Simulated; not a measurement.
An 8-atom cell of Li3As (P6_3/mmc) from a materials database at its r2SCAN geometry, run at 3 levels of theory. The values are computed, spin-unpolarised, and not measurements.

The LDA input:
```yaml
crystal:
  lattice:
    - [4.3524407062, 0.0, 0.0]
    - [-2.1762203531, 3.7693242201, 0.0]
    - [0.0, 0.0, 7.7729865764]
  atoms:
    - { symbol: Li, position: [0.0, 0.0, 0.25] }
    - { symbol: Li, position: [0.0, 0.0, 0.75] }
    - { symbol: Li, position: [0.3333333333, 0.6666666667, 0.584706872] }
    - { symbol: Li, position: [0.6666666667, 0.3333333333, 0.084706872] }
    - { symbol: Li, position: [0.6666666667, 0.3333333333, 0.415293128] }
    - { symbol: Li, position: [0.3333333333, 0.6666666667, 0.915293128] }
    - { symbol: As, position: [0.3333333333, 0.6666666667, 0.25] }
    - { symbol: As, position: [0.6666666667, 0.3333333333, 0.75] }
kpoints:
  mp_grid: { grid: [12, 12, 4] }
  band_path:
    path:
      - [0.0, 0.0, 0.0]
      - [0.5, 0.0, 0.0]
      - [0.3333333333, 0.3333333333, 0.0]
      - [0.0, 0.0, 0.5]
      - [0.5, 0.0, 0.5]
      - [0.3333333333, 0.3333333333, 0.5]
    npoints: 1
hamiltonian:
  xc: lda
scf:
  occupations: { method: fixed }
  n_extra_bands: 6
output:
  forces: true
  stress: true
  eigenvalues: true
  write_density: true
  write_potential: true
  elf: true
  volumetric_format: npy
```

Main results, then, where recorded, the levels near the gap in eV from the Fermi energy (columns number the bands from 0), one row a point of the path (Γ, M, K, A, L, H):
```
Crystal: 8 atoms, lattice volume = 127.522 Å³
Symmetry: 24 space group operations
Space group: P63/mmc (ITA 194)
```
```
Basis set: ecut = 420 eV, 2503 PW (Γ)
k-points: 57 of 576
SCF converged after 7 iterations
Free energy (F): -10763.264334 eV
Fermi energy:    4.168936 eV
--- Forces (eV/Å), atoms counted from 1 ---
  atom   1  Li      0.00000      0.00000      0.00000
  atom   2  Li      0.00000      0.00000      0.00000
  atom   3  Li      0.00000      0.00000    -0.00322
  atom   4  Li      0.00000      0.00000    -0.00322
  atom   5  Li      0.00000      0.00000      0.00322
  atom   6  Li      0.00000      0.00000      0.00322
  atom   7  As      0.00000      0.00000      0.00000
  atom   8  As      0.00000      0.00000      0.00000
--- Stress (GPa, compression-positive) ---
       -2.414081       0.000000       0.000000
        0.000000      -2.414081       0.000000
        0.000000       0.000000      -2.172548
  P = ⅓ Tr σ = -2.3336 GPa (-23.336 kbar)
```
```tsv
band_19	band_20	band_21	band_22	band_23	band_24	band_25	band_26
-0.575	-0.433	-0.433	0.000	0.000	1.739	3.530	3.604
-2.558	-1.908	-1.755	-1.520	-0.875	1.934	2.453	3.698
-2.657	-2.657	-1.504	-1.504	-1.504	0.590	4.775	4.775
-2.343	-0.220	-0.220	-0.220	-0.220	3.078	3.078	3.652
-3.047	-1.380	-1.380	-1.363	-1.363	1.668	1.668	4.178
-2.779	-2.352	-2.352	-1.250	-1.250	2.449	2.449	3.526
```

The LDA gap is indirect, 0.59 eV (Γ to K), below the direct gap of 1.74 eV at Γ.

r2SCAN. Against the first input these blocks differ (the band path and keys that only write files left aside):
```yaml
hamiltonian:
  xc: r2scan
```

```
Basis set: ecut = 500 eV, 3227 PW (Γ)
k-points: 57 of 576
SCF converged after 7 iterations
Free energy (F): -10966.544856 eV
Fermi energy:    4.224244 eV
--- Forces (eV/Å), atoms counted from 1 ---
  atom   1  Li      0.00000      0.00000      0.00000
  atom   2  Li      0.00000      0.00000      0.00000
  atom   3  Li      0.00000      0.00000      0.00367
  atom   4  Li      0.00000      0.00000      0.00367
  atom   5  Li      0.00000      0.00000    -0.00367
  atom   6  Li      0.00000      0.00000    -0.00367
  atom   7  As      0.00000      0.00000      0.00000
  atom   8  As      0.00000      0.00000      0.00000
--- Stress (GPa, compression-positive) ---
        0.029379       0.000000       0.000000
        0.000000       0.029379       0.000000
        0.000000       0.000000       0.007949
  P = ⅓ Tr σ = 0.0222 GPa (0.222 kbar)
```
```tsv
band_19	band_20	band_21	band_22	band_23	band_24	band_25	band_26
-0.593	-0.433	-0.433	0.000	0.000	2.384	4.202	4.302
-2.631	-1.952	-1.750	-1.477	-0.872	2.339	3.021	4.267
-2.701	-2.701	-1.563	-1.528	-1.528	1.049	5.617	5.617
-2.350	-0.221	-0.221	-0.221	-0.221	3.800	3.800	4.245
-3.124	-1.371	-1.371	-1.371	-1.371	2.173	2.173	4.721
-2.840	-2.376	-2.376	-1.252	-1.252	2.936	2.936	4.122
```

With r2SCAN the valence top lies at Γ and the conduction bottom at K, 1.05 eV higher; the smallest vertical gap, at Γ, is 2.38 eV. The mean stress is close to zero (0.02 GPa).

PBE0. Against the first input these blocks differ (the band path and keys that only write files left aside):
```yaml
kpoints:
  mp_grid: { grid: [6, 6, 2] }
hamiltonian:
  xc: pbe0
```

```
Basis set: ecut = 420 eV, 2503 PW (Γ)
k-points: 14 of 72
Exchange kernel: α = 0.2500, full range, Wigner–Seitz truncation, v(0) = 14791.2278 eV·Å³, q-mesh 6×6×2
hybrid outer 1: dexx = +1.431e-2 eV, tail = 7.42e-5 eV
hybrid outer 2: dexx = +1.555e-6 eV, tail = 3.71e-8 eV, Δε = 3.92e-3 eV, ΔF = 1.03e-4 eV/Å
hybrid SCF converged: 2 outer / 12 inner (+4 warm-up)
Free energy (F): -10949.453469 eV
Fermi energy:    3.638866 eV
--- Forces (eV/Å), atoms counted from 1 ---
  atom   1  Li      0.00000      0.00000      0.00000
  atom   2  Li      0.00000      0.00000      0.00000
  atom   3  Li      0.00000      0.00000      0.01081
  atom   4  Li      0.00000      0.00000      0.01081
  atom   5  Li      0.00000      0.00000    -0.01081
  atom   6  Li      0.00000      0.00000    -0.01081
  atom   7  As      0.00000      0.00000      0.00000
  atom   8  As      0.00000      0.00000      0.00000
--- Stress (GPa, compression-positive) ---
       -0.270773       0.000000       0.000000
        0.000000      -0.270773       0.000000
        0.000000       0.000000      -0.290474
  P = ⅓ Tr σ = -0.2773 GPa (-2.773 kbar)
```
```tsv
band_19	band_20	band_21	band_22	band_23	band_24	band_25	band_26
-0.639	-0.491	-0.491	0.000	0.000	3.128	5.070	5.188
-2.940	-2.166	-1.960	-1.630	-0.978	3.202	3.850	5.185
-3.026	-3.026	-1.741	-1.681	-1.681	1.789	6.516	6.516
-2.624	-0.251	-0.251	-0.251	-0.251	4.637	4.637	5.139
-3.504	-1.534	-1.534	-1.510	-1.510	2.975	2.975	5.650
-3.182	-2.662	-2.662	-1.375	-1.375	3.806	3.806	5.011
```

With PBE0 the valence top lies at Γ and the conduction bottom at K, 1.79 eV higher; the smallest vertical gap, at Γ, is 3.13 eV. The mean stress, -0.3 GPa, is small, and the program warns that its thresholds are loose for a hybrid's stress.

The hybrids run on coarser meshes, which limits their stresses and small splittings of levels.

Totals of different functionals can't be compared.

The runs are scalar-relativistic, without spin-orbit coupling.

The meshes of the hybrids are coarse, so their gaps aren't converged to the digits shown.

Wall-clock times with 8 atoms in the input: LDA single point, 11 s on 2 threads; PBE relaxation, 12 s on 2 threads; PBE band structure, 14 s on 2 threads; r2SCAN single point, 16 s on 2 threads; r2SCAN relaxation, 21 s on 2 threads; PBE0 single point, 81 s on one NVIDIA H100 GPU, with 2 threads. They ran on 2 threads of AMD EPYC 7R13 (Zen 3), plus one NVIDIA H100 GPU for one of the runs. The times give a sense of scale, and aren't a controlled comparison. The hosts were shared, so the times are rough. The program was a development build.
